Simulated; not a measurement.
# GaN (gallium nitride), Ga35C3N34 defect cell: relaxing cell and atoms, relaxing the atoms and phonons, part 2 of 2

The task, for GaN (gallium nitride), Ga35C3N34 defect cell: 3 runs in a chain (relaxing cell and atoms, relaxing the atoms and phonons).

DFT PBE, scalar-relativistic, plane waves, PAW. The steps go on from the part before.

**3. Relaxing the atoms: Ga35C3N34 defect cell, total moment held at 1 μB**

It takes the final geometry of step 2: a supercell is built; atom 1 becomes C; atom 68 becomes C; atom 58 becomes C; 3 atoms are moved.

The input, input.yaml:

```yaml
crystal:
  lattice:
    - [9.6540047223, 0.0, 0.0]
    - [-4.8270023611, 8.3606133378, 0.0]
    - [0.0, 0.0, 10.4860479003]
  atoms:
    - { symbol: C, position: [0.0732330772, 0.2600998262, -0.0419081182] }
    - { symbol: Ga, position: [0.111111111, 0.2222222223, 0.5000228365] }
    - { symbol: Ga, position: [0.111111111, 0.5555555557, 2.28365e-05] }
    - { symbol: Ga, position: [0.111111111, 0.5555555557, 0.5000228365] }
    - { symbol: Ga, position: [0.111111111, 0.888888889, 2.28365e-05] }
    - { symbol: Ga, position: [0.111111111, 0.888888889, 0.5000228365] }
    - { symbol: Ga, position: [0.4444444443, 0.2222222223, 2.28365e-05] }
    - { symbol: Ga, position: [0.4444444443, 0.2222222223, 0.5000228365] }
    - { symbol: Ga, position: [0.4444444443, 0.5555555557, 2.28365e-05] }
    - { symbol: Ga, position: [0.4444444443, 0.5555555557, 0.5000228365] }
    - { symbol: Ga, position: [0.4444444443, 0.888888889, 2.28365e-05] }
    - { symbol: Ga, position: [0.4444444443, 0.888888889, 0.5000228365] }
    - { symbol: Ga, position: [0.7777777777, 0.2222222223, 2.28365e-05] }
    - { symbol: Ga, position: [0.7777777777, 0.2222222223, 0.5000228365] }
    - { symbol: Ga, position: [0.7777777777, 0.5555555557, 2.28365e-05] }
    - { symbol: Ga, position: [0.7777777777, 0.5555555557, 0.5000228365] }
    - { symbol: Ga, position: [0.7777777777, 0.888888889, 2.28365e-05] }
    - { symbol: Ga, position: [0.7777777777, 0.888888889, 0.5000228365] }
    - { symbol: Ga, position: [0.2222222223, 0.111111111, 0.2500228365] }
    - { symbol: Ga, position: [0.2222222223, 0.111111111, 0.7500228365] }
    - { symbol: Ga, position: [0.2222222223, 0.4444444443, 0.2500228365] }
    - { symbol: Ga, position: [0.2222222223, 0.4444444443, 0.7500228365] }
    - { symbol: Ga, position: [0.2222222223, 0.7777777777, 0.2500228365] }
    - { symbol: Ga, position: [0.2222222223, 0.7777777777, 0.7500228365] }
    - { symbol: Ga, position: [0.5555555557, 0.111111111, 0.2500228365] }
    - { symbol: Ga, position: [0.5555555557, 0.111111111, 0.7500228365] }
    - { symbol: Ga, position: [0.5555555557, 0.4444444443, 0.2500228365] }
    - { symbol: Ga, position: [0.5555555557, 0.4444444443, 0.7500228365] }
    - { symbol: Ga, position: [0.5555555557, 0.7777777777, 0.2500228365] }
    - { symbol: Ga, position: [0.5555555557, 0.7777777777, 0.7500228365] }
    - { symbol: Ga, position: [0.888888889, 0.111111111, 0.2500228365] }
    - { symbol: Ga, position: [0.888888889, 0.111111111, 0.7500228365] }
    - { symbol: Ga, position: [0.888888889, 0.4444444443, 0.2500228365] }
    - { symbol: Ga, position: [0.888888889, 0.4444444443, 0.7500228365] }
    - { symbol: Ga, position: [0.888888889, 0.7777777777, 0.2500228365] }
    - { symbol: Ga, position: [0.888888889, 0.7777777777, 0.7500228365] }
    - { symbol: "N", position: [0.111111111, 0.2222222223, 0.1883771635] }
    - { symbol: "N", position: [0.111111111, 0.2222222223, 0.6883771635] }
    - { symbol: "N", position: [0.111111111, 0.5555555557, 0.1883771635] }
    - { symbol: "N", position: [0.111111111, 0.5555555557, 0.6883771635] }
    - { symbol: "N", position: [0.111111111, 0.888888889, 0.1883771635] }
    - { symbol: "N", position: [0.111111111, 0.888888889, 0.6883771635] }
    - { symbol: "N", position: [0.4444444443, 0.2222222223, 0.1883771635] }
    - { symbol: "N", position: [0.4444444443, 0.2222222223, 0.6883771635] }
    - { symbol: "N", position: [0.4444444443, 0.5555555557, 0.1883771635] }
    - { symbol: "N", position: [0.4444444443, 0.5555555557, 0.6883771635] }
    - { symbol: "N", position: [0.4444444443, 0.888888889, 0.1883771635] }
    - { symbol: "N", position: [0.4444444443, 0.888888889, 0.6883771635] }
    - { symbol: "N", position: [0.7777777777, 0.2222222223, 0.1883771635] }
    - { symbol: "N", position: [0.7777777777, 0.2222222223, 0.6883771635] }
    - { symbol: "N", position: [0.7777777777, 0.5555555557, 0.1883771635] }
    - { symbol: "N", position: [0.7777777777, 0.5555555557, 0.6883771635] }
    - { symbol: "N", position: [0.7777777777, 0.888888889, 0.1883771635] }
    - { symbol: "N", position: [0.7777777777, 0.888888889, 0.6883771635] }
    - { symbol: "N", position: [0.2222222223, 0.111111111, 0.4383771635] }
    - { symbol: "N", position: [0.2222222223, 0.111111111, 0.9383771635] }
    - { symbol: "N", position: [0.2222222223, 0.4444444443, 0.4383771635] }
    - { symbol: C, position: [0.1974803523, 0.4139538583, 0.9415585337] }
    - { symbol: "N", position: [0.2222222223, 0.7777777777, 0.4383771635] }
    - { symbol: "N", position: [0.2222222223, 0.7777777777, 0.9383771635] }
    - { symbol: "N", position: [0.5555555557, 0.111111111, 0.4383771635] }
    - { symbol: "N", position: [0.5555555557, 0.111111111, 0.9383771635] }
    - { symbol: "N", position: [0.5555555557, 0.4444444443, 0.4383771635] }
    - { symbol: "N", position: [0.5555555557, 0.4444444443, 0.9383771635] }
    - { symbol: "N", position: [0.5555555557, 0.7777777777, 0.4383771635] }
    - { symbol: "N", position: [0.5555555557, 0.7777777777, 0.9383771635] }
    - { symbol: "N", position: [0.888888889, 0.111111111, 0.4383771635] }
    - { symbol: C, position: [0.9193788965, 0.1358533149, 0.9415585337] }
    - { symbol: "N", position: [0.888888889, 0.4444444443, 0.4383771635] }
    - { symbol: "N", position: [0.888888889, 0.4444444443, 0.9383771635] }
    - { symbol: "N", position: [0.888888889, 0.7777777777, 0.4383771635] }
    - { symbol: "N", position: [0.888888889, 0.7777777777, 0.9383771635] }
scf:
  occupations: { method: fixed }
output:
  forces: true
  stress: false
  eigenvalues: true
hamiltonian:
  xc: pbe
kpoints:
  mp_grid: { grid: [2, 2, 2] }
basis:
  ecutwfc: 480
relax:
  f_tol: 0.005
  max_steps: 80
magnetization:
  spin_polarized: true
  initial_magnetization: 1
  spin_locking: { lock_magnetization: hard }
```

Launch:

```bash
> dft run input.yaml --threads 8 --pin off --max-ram 20480MiB --backend cpu --events-out ev --progress --plain --runs-dir out
```

The program printed, cut to the lines that bear on the results:

```text
Warning: the atoms were moved onto the symmetric positions of the space group found under crystal.symmetry.tolerance 1.0e-5 (fractional; no operation is sought that the atoms, as they stand in a round, miss by more than twice it, and no atom is moved by as much as it), and the run uses [...]
Warning: RAYON_NUM_THREADS=8 ignored (pool sized by the plan → 8); use --threads N
[...]
Pseudopotentials: kind: paw
Pseudopotential: C, paw, valence charge 4, recommended cutoff 420 eV (normal), C.paw
Pseudopotential: Ga, paw, valence charge 13, recommended cutoff 420 eV (normal), Ga.paw
Pseudopotential: N, paw, valence charge 5, recommended cutoff 420 eV (normal), N.paw
Functional definition: PBE
[...]
Crystal: 72 atoms, lattice volume = 846.365 Å³
Basis set: ecut = 480 eV, 20209 PW (Γ), exchange–correlation on 144×144×150 points (8 copies of the dense FFT grid, shifted against one another)
Bands: 391, of which v1, the nominal top of the filled ones, is band 319 counted from 1 (318 counted from 0)
Symmetry: 2 space group operations
[...]
    - { symbol: N, position: [0.22259473853222075, 0.7777239447775537, 0.43853767950717126] }
    - { symbol: N, position: [0.22322474470925122, 0.7732324865089795, 0.9386503861683737] }
    - { symbol: N, position: [0.5556093885557797, 0.11073859480111253, 0.43853767950717126] }
    - { symbol: N, position: [0.5601008468243539, 0.11010858862408207, 0.9386503861683737] }
    - { symbol: N, position: [0.5548583367126437, 0.44464204141956337, 0.438565857148229] }
    - { symbol: N, position: [0.5535181597316033, 0.44317398290538557, 0.9382702037074099] }
    - { symbol: N, position: [0.5556190323837077, 0.7777143009496257, 0.43820298754343356] }
    - { symbol: N, position: [0.5574803303755322, 0.775853002957801, 0.9404408348564475] }
    - { symbol: N, position: [0.8863254493698707, 0.11042320123029065, 0.43954459899124515] }
    - { symbol: C, position: [0.9213011009158227, 0.13762737703007605, 0.9412973875305672] }
    - { symbol: N, position: [0.888046934764103, 0.4452863985692302, 0.4390407662226593] }
    - { symbol: N, position: [0.8840579909841173, 0.44927534234921623, 0.9388178691955879] }
    - { symbol: N, position: [0.88869129191377, 0.7784749966206895, 0.438565857148229] }
    - { symbol: N, position: [0.8901593504279479, 0.7798151736017301, 0.9382702037074099] }
```

Wall time 8.9 min (8 threads of Intel Xeon Platinum 8259CL at 2.50GHz (Skylake/Cascade Lake), shared host); peak memory 13 GiB.

Relaxation path:

| step | E - E(step 1) (eV/cell) | largest force component (eV/Å) |
| --- | --- | --- |
| 1 | 0.0000 | 1.2494 |
| 2 | -0.4294 | 0.6234 |
| 3 | -0.5660 | 0.4618 |
| 4 | -0.6083 | 0.0944 |
| 5 | -0.6095 | 0.0824 |
| 6 | -0.6104 | 0.0102 |
| 7 | -0.6104 | 0.0038 |

Step 1 is the start.

**4. Phonons**

It takes the final geometry of step 3.

The input, input.yaml:

```yaml
crystal:
  lattice:
    - [9.6540047223, 0.0, 0.0]
    - [-4.8270023611, 8.3606133378, 0.0]
    - [0.0, 0.0, 10.4860479003]
  atoms:
    - { symbol: C, position: [0.0684797619, 0.2648535714, -0.0461675971] }
    - { symbol: Ga, position: [0.1122196931, 0.2211136402, 0.4925024452] }
    - { symbol: Ga, position: [0.1034109627, 0.5553709396, 0.0027364571] }
    - { symbol: Ga, position: [0.1103816094, 0.5560858345, 0.4997759202] }
    - { symbol: Ga, position: [0.1124644535, 0.88892607, 0.0001171701] }
    - { symbol: Ga, position: [0.1113271315, 0.8884035366, 0.4998017857] }
    - { symbol: Ga, position: [0.4444072633, 0.2208688798, 0.0001171701] }
    - { symbol: Ga, position: [0.4449297967, 0.2220062018, 0.4998017857] }
    - { symbol: Ga, position: [0.4372800218, 0.5464804347, 0.0013658916] }
    - { symbol: Ga, position: [0.4443466604, 0.5561154083, 0.5000865312] }
    - { symbol: Ga, position: [0.445718408, 0.8876149254, 0.0005659489] }
    - { symbol: Ga, position: [0.4445791152, 0.8887542182, 0.5003874271] }
    - { symbol: Ga, position: [0.7779623938, 0.2299223707, 0.0027364571] }
    - { symbol: Ga, position: [0.7772474989, 0.2229517239, 0.4997759202] }
    - { symbol: Ga, position: [0.7743147107, 0.5590186227, 0.0011757073] }
    - { symbol: Ga, position: [0.7769355238, 0.5563978095, 0.50023751] }
    - { symbol: Ga, position: [0.7868528986, 0.8960533115, 0.0013658916] }
    - { symbol: Ga, position: [0.777217925, 0.888986673, 0.5000865312] }
    - { symbol: Ga, position: [0.2226486552, 0.1106846781, 0.2478046937] }
    - { symbol: Ga, position: [0.2233740287, 0.1099593046, 0.7487447347] }
    - { symbol: Ga, position: [0.2211534477, 0.4449672385, 0.2500415987] }
    - { symbol: Ga, position: [0.219143283, 0.439291134, 0.7422764308] }
    - { symbol: Ga, position: [0.2222642315, 0.7784232454, 0.2505255148] }
    - { symbol: Ga, position: [0.2224123061, 0.7769058855, 0.7503963468] }
    - { symbol: Ga, position: [0.554910088, 0.1110691019, 0.2505255148] }
    - { symbol: Ga, position: [0.5564274478, 0.1109210272, 0.7503963468] }
    - { symbol: Ga, position: [0.5539768861, 0.4440001466, 0.250388946] }
    - { symbol: Ga, position: [0.5548701181, 0.4435310266, 0.7501113056] }
    - { symbol: Ga, position: [0.5553569983, 0.777976335, 0.2493116382] }
    - { symbol: Ga, position: [0.5556313203, 0.777702013, 0.7520441349] }
    - { symbol: Ga, position: [0.8883660948, 0.1121798856, 0.2500415987] }
    - { symbol: Ga, position: [0.8940421993, 0.1141900504, 0.7422764308] }
    - { symbol: Ga, position: [0.8875176707, 0.4458156626, 0.2513797823] }
    - { symbol: Ga, position: [0.8878390816, 0.4454942517, 0.7503745529] }
    - { symbol: Ga, position: [0.8893331867, 0.7793564472, 0.250388946] }
    - { symbol: Ga, position: [0.8898023067, 0.7784632153, 0.7501113056] }
    - { symbol: "N", position: [0.1111607627, 0.2221725706, 0.2105478772] }
    - { symbol: "N", position: [0.1136836358, 0.2196496975, 0.6799111475] }
    - { symbol: "N", position: [0.1094184623, 0.5563617918, 0.1897702201] }
    - { symbol: "N", position: [0.1099602984, 0.5545980008, 0.6881789827] }
    - { symbol: "N", position: [0.1107443945, 0.8879043042, 0.1880068399] }
    - { symbol: "N", position: [0.1106774694, 0.8864992962, 0.6873700522] }
    - { symbol: "N", position: [0.4454290291, 0.2225889388, 0.1880068399] }
    - { symbol: "N", position: [0.4468340371, 0.2226558639, 0.6873700522] }
    - { symbol: "N", position: [0.4429643182, 0.5555273962, 0.1884743147] }
    - { symbol: "N", position: [0.4439110429, 0.5554964373, 0.6895191236] }
    - { symbol: "N", position: [0.4442864421, 0.8890468912, 0.1886709082] }
    - { symbol: "N", position: [0.4448488409, 0.8884844925, 0.689007515] }
    - { symbol: "N", position: [0.7769715415, 0.223914871, 0.1897702201] }
    - { symbol: "N", position: [0.7787353325, 0.2233730349, 0.6881789827] }
    - { symbol: "N", position: [0.776330748, 0.5570025853, 0.1891966208] }
    - { symbol: "N", position: [0.776947545, 0.5563857883, 0.688432418] }
    - { symbol: "N", position: [0.7778059371, 0.8903690151, 0.1884743147] }
    - { symbol: "N", position: [0.7778368961, 0.8894222904, 0.6895191236] }
    - { symbol: "N", position: [0.2243041168, 0.1090292165, 0.4377698749] }
    - { symbol: "N", position: [0.2356706269, 0.0976627065, 0.9308128989] }
    - { symbol: "N", position: [0.2229101321, 0.447007884, 0.439544599] }
    - { symbol: C, position: [0.1957059563, 0.4120322324, 0.9412973875] }
    - { symbol: "N", position: [0.2225947385, 0.7777239448, 0.4385376795] }
    - { symbol: "N", position: [0.2232247447, 0.7732324865, 0.9386503862] }
    - { symbol: "N", position: [0.5556093886, 0.1107385948, 0.4385376795] }
    - { symbol: "N", position: [0.5601008468, 0.1101085886, 0.9386503862] }
    - { symbol: "N", position: [0.5548583367, 0.4446420414, 0.4385658571] }
    - { symbol: "N", position: [0.5535181597, 0.4431739829, 0.9382702037] }
    - { symbol: "N", position: [0.5556190324, 0.7777143009, 0.4382029875] }
    - { symbol: "N", position: [0.5574803304, 0.775853003, 0.9404408349] }
    - { symbol: "N", position: [0.8863254494, 0.1104232012, 0.439544599] }
    - { symbol: C, position: [0.9213011009, 0.137627377, 0.9412973875] }
    - { symbol: "N", position: [0.8880469348, 0.4452863986, 0.4390407662] }
    - { symbol: "N", position: [0.884057991, 0.4492753423, 0.9388178692] }
    - { symbol: "N", position: [0.8886912919, 0.7784749966, 0.4385658571] }
    - { symbol: "N", position: [0.8901593504, 0.7798151736, 0.9382702037] }
scf:
  occupations: { method: fixed }
output:
  eigenvalues: true
hamiltonian:
  xc: pbe
kpoints:
  mp_grid: { grid: [2, 2, 2] }
basis:
  ecutwfc: 480
phonons:
  method: fd
  supercell: [1, 1, 1]
  amplitude: 0.015
  eigenvectors: true
  displaced_sites: [0, 2, 8, 12, 16, 21, 31, 36, 55, 57, 67]
magnetization:
  spin_polarized: true
  initial_magnetization: 1
  spin_locking: { lock_magnetization: hard }
```

Launch:

```bash
> dft run input.yaml --threads 8 --pin off --max-ram 20480MiB --backend cpu --events-out ev --progress --plain --runs-dir out
```

The program printed, cut to the lines that bear on the results:

```text
Warning: RAYON_NUM_THREADS=8 ignored (pool sized by the plan → 8); use --threads N
[...]
[... 5 set-up lines as earlier in the session ...]
[...]
Crystal: 72 atoms, lattice volume = 846.365 Å³
Basis set: ecut = 480 eV, 20209 PW (Γ), exchange–correlation on 144×144×150 points (8 copies of the dense FFT grid, shifted against one another)
Bands: 391, of which v1, the nominal top of the filled ones, is band 319 counted from 1 (318 counted from 0)
[... 1 set-up line as earlier in the session ...]
Space group: Cm (ITA 8), of the structure as read, at distance tolerance 9.5e-5 Å
Magnetic group: BNS 8.32 (UNI 39), of the structure as read, at distance tolerance 9.5e-5 Å
[...]
  transpose residual: 1.4e-2 eV/Å²
  largest component of a force at the reference: 1.4e-3 eV/Å on a named site, 3.8e-3 eV/Å on a site at rest
  frequencies among the named sites at Γ of the cell (cm⁻¹): 166.10 186.11 188.61 189.47 195.65 226.83 236.35 243.84 244.06 248.19 251.71 255.50 256.26 264.94 267.53 270.20 283.12 286.18 326.20 337.26 353.49 379.93 425.99 467.84 488.45 629.25 631.40 643.63 644.48 652.84 664.70 1141.68 1605.65
  unstable modes among the named sites: 0
  frequencies as built, with no sum rule (cm⁻¹): 166.10 186.11 188.61 189.47 195.65 226.83 236.35 243.84 244.06 248.19 251.71 255.50 256.26 264.94 267.53 270.20 283.12 286.18 326.20 337.26 353.49 379.93 425.99 467.84 488.45 629.25 631.40 643.63 644.49 652.84 664.70 1141.68 1605.65
  zero-point energy: 0.846405 eV/cell   skipped modes (ω ≤ 0): 0
  not written: the harmonic force-constant file, the file of eigenvectors (these modes' are written with the force constants), the density of states and the dispersion, which are of every site
```

It took 1.7 h on 8 threads of Intel Xeon Platinum 8259CL at 2.50GHz (Skylake/Cascade Lake), shared host; peak memory 16 GiB.

**5. Summary of results**

What follows sums up all 2 parts.

```
step                 system  k mesh  energy (eV)  gap on the mesh (eV)  moment (μB/cell)  largest site moment (μB)     time
   2  GaN (gallium nitride)   8×8×5    -8335.850                  1.71              0.00                      0.00    4.6 s
   3  Ga35C3N34 defect cell   2×2×2  -146238.944                  0.09              1.00                      0.28  8.9 min
```

Totals of different systems or levels have different zeros; only balanced differences at one level mean anything.

| quantity | value |
| --- | --- |
| relaxed cell, step 2 | a = 3.218 Å, b = 3.218 Å, c = 5.243 Å, α = 90.00°, β = 90.00°, γ = 120.00° |
| local modes (step 4) | 488, 629, 631, 644, 644, 653, 665, 1142, 1606 cm⁻¹ |

What this shows: The modes of step 4 move 11 of the 72 atoms alone, the rest held, so they are local, harmonic estimates and the soft ones are least sound. A measured lattice constant a of GaN is 3.189 Å (quoted in “Vacancy defect in bulk and at (10\overline10) surface of GaN: A combined first-principles theoretical and experimental analysis”, 2017, arxiv:1710.05670); the calculated 3.218 Å misses it by +0.9 %. 2 values of this kind are on record in papers (3.186 to 3.189 Å); this one was drawn at random among those near their median. Against the measured lattice constant c of GaN, 5.186 Å (quoted in “Vacancy defect in bulk and at (10\overline10) surface of GaN: A combined first-principles theoretical and experimental analysis”, 2017, arxiv:1710.05670), the calculated 5.243 Å is off by +1.1 %. 2 values of this kind are on record in papers (5.186 to 5.189 Å); this one was drawn at random among those near their median. That is the cell relaxed with PBE, without thermal expansion or zero-point motion.

The gaps are Kohn-Sham values of a semilocal functional, not quasiparticle or optical gaps. Such gaps usually fall short of the measured ones.
